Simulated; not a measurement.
Crystal: TiSeS.

```xyz
3
Lattice="3.4883 0.0000 0.0000 -1.7441 3.0209 0.0000 0.0000 0.0000 6.1819" Properties=species:S:1:pos:R:3 pbc="T T T"
Se    1.7441    1.0070    1.5035
Ti    0.0000    2.0140    6.0952
S     0.0000    0.0000    4.7651
```

The cell comes from a database or a generator and needn't be the stable form of this composition.

Base run:

| Quantity | Value |
| --- | --- |
| Program | unnamed code |
| Functional | LDA |
| Potentials or basis | all-electron LAPW, scalar-relativistic |
| Cutoff | 245 eV |
| Density cutoff | 978 eV |
| Basis error allowed | 0.002 eV/atom |
| k mesh | 9 × 9 × 5 |
| Occupations | fermi-dirac, width 0.05 eV |
| Spin | no spin polarisation |

Its results: pressure -5.2 GPa; largest force 0.317 eV/Å.

**Question.** After a change of settings the same cell gave: pressure 0.0 GPa; largest force 0.020 eV/Å. Which change was it?
A. functional from LDA to r2SCAN
B. functional from LDA to PBEsol; potentials or basis from all-electron LAPW, scalar-relativistic to all-electron LAPW, non-relativistic
C. functional from LDA to PBEsol
D. functional from LDA to PBEsol; basis error allowed from 0.002 eV/atom to 0.001 eV/atom

**Answer.** A.

Not every run made on this cell is shown here.

Run times: 8 timed runs behind this (inputs of 3 atoms) took 6.6 to 38 s of wall time each (median 19 s), on 2 threads of various AMD EPYC and Arm Neoverse processors. Of these: PBEsol single point, 6.6 s; LDA band structure, 19 s; r2SCAN band structure, 24 s; PBEsol band structure (4 runs), 12 to 38 s each. Each time covers all that its run computed. The hosts were shared, and the program was a development build.
